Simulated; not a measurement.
**Calculated O-17 NMR of the central transition for BaNaPO₄**

Cell: a computed structure from the Materials Project (it need not be an observed phase), atoms as given.

```cif
data_BaNaPO4
_symmetry_space_group_name_H-M 'Pnma'
_symmetry_Int_Tables_number 62
_cell_length_a 7.7270
_cell_length_b 5.5343
_cell_length_c 10.2610
_cell_angle_alpha 90.000
_cell_angle_beta 90.000
_cell_angle_gamma 90.000
loop_
_atom_site_label
_atom_site_type_symbol
_atom_site_symmetry_multiplicity
_atom_site_Wyckoff_symbol
_atom_site_fract_x
_atom_site_fract_y
_atom_site_fract_z
Na Na 4 c 0.1683 0.2500 0.4473
Ba Ba 4 c 0.4921 0.2500 0.6960
P P 4 c 0.2371 0.2500 0.0767
O13 O 8 d 0.3079 0.4815 0.1437
O21 O 4 c 0.0355 0.2500 0.0821
O25 O 4 c 0.8000 0.2500 0.5686
```

One atom of each set is listed.

Method: Kohn–Sham DFT, r2SCAN, plane waves and PAW, scalar-relativistic, 500 eV cutoff, Γ-centred 3×4×2 k-points, Fermi–Dirac smearing 0.02 eV.

O-17 has I = 5/2 and Q = -25.58 mb (Pyykkö 2018); at 7.05 T its Larmor frequency is ν₀ = 40.7 MHz. Only the quadrupole interaction is simulated: positions count from each site's isotropic chemical shift, and shift anisotropy, dipolar and J coupling are left out.

(1) What does the O-17 spectrum (static powder) show for each site?

## Answers

(1) 

```json
{"site": "O13", "first shell": "1 P at 1.55 Å; also 2 Na at 2.51–3.20 Å, 2 Ba at 2.70–2.81 Å", "C_Q (MHz)": "-4.83", "η": "0.02", "P_Q (MHz)": "4.83", "δ_QIS (ppm)": "-84.5", "breadth (kHz)": "18.2"}
{"site": "O21", "first shell": "1 P at 1.56 Å; also 1 Na at 2.85 Å, 3 Ba at 2.87–3.01 Å", "C_Q (MHz)": "-5.25", "η": "0.03", "P_Q (MHz)": "5.25", "δ_QIS (ppm)": "-99.7", "breadth (kHz)": "21.7"}
{"site": "O25", "first shell": "1 P at 1.57 Å; also 2 Ba at 2.71–2.84 Å, 3 Na at 2.78–3.11 Å", "C_Q (MHz)": "-4.98", "η": "0.15", "P_Q (MHz)": "5.00", "δ_QIS (ppm)": "-90.5", "breadth (kHz)": "21.6"}
```

δ_QIS = −(ν_Q²/30ν₀²)[I(I+1) − 3/4](1 + η²/3) × 10⁶ ppm with ν_Q = 3|C_Q|/[2I(2I−1)]; it falls as 1/B₀² in ppm, and the breadth as 1/B₀ in kHz.

At O13, O21 and O25 V_zz points along its bond to P (within 2°) in each case.

The largest force is 0.5 eV/Å, so the atoms aren't at the calculated equilibrium and relaxing them would move these values.

The run took 3 min of wall time (3 min of CPU time) and 1.8 GiB at its peak, on 1 thread of Arm Neoverse V1 (aarch64; 8 cores open to the job, memory cap 2.5 GiB, no GPU), a shared host with a load of 0.8 a core.
